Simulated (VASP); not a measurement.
Wanted: the native input for a VASP 6.6.1 run.

```yaml
Task: single point
Functional: PBE
Potentials_or_basis: VASP PAW PBE potentials, release 64 (Mg, Ni, C)
Cutoff: 520 eV
k_mesh: 10 × 10 × 10
Occupations: gaussian, width 0.05 eV
Spin: no spin polarisation
Dipole_correction: no
Further_INCAR_settings: ALGO = Fast; EDIFF = 1e-06; NBANDS = 26
```

The structure of MgNi3C lies in POSCAR:

```
MgNi3C
1.0
    3.8089000000      0.0000000000      0.0000000000
    0.0000000000      3.8089000000      0.0000000000
    0.0000000000      0.0000000000      3.8089000000
Mg Ni C
1 3 1
Direct
    0.0000000000      0.0000000000      0.0000000000
    0.0000000000      0.5000000000      0.5000000000
    0.5000000000      0.0000000000      0.5000000000
    0.5000000000      0.5000000000      0.0000000000
    0.5000000000      0.5000000000      0.5000000000
```

These files were run (other wordings do the same):

INCAR

```
SYSTEM = MgNi3C
PREC = Accurate
ENCUT = 520
EDIFF = 1E-6
ISMEAR = 0
SIGMA = 0.05
LREAL = .False.
LASPH = .True.
NELM = 100
ALGO = Fast
ISIF = 2
LWAVE = .False.
LCHARG = .True.
GGA = PE
LELF = .True.
LVHAR = .True.
NBANDS = 26
```

KPOINTS

```
regular mesh
0
Gamma
  10 10 10
  0 0 0
```

Potentials or basis: VASP PAW PBE potentials, release 64 (Mg, Ni, C).

Launch:

```bash
$ cat potpaw_PBE.64/Mg/POTCAR potpaw_PBE.64/Ni/POTCAR potpaw_PBE.64/C/POTCAR > POTCAR
$ mpirun -np 1 vasp_std > vasp.out
```

It gave:

* Pressure: 1.5 GPa
* Band gap on the k mesh: none (metal or under the smearing width)

Wall time 32 s on 1 thread of Intel(R) Xeon(R) 6975P-C (Granite Rapids), with other jobs on the host, peak memory 0.21 GiB.
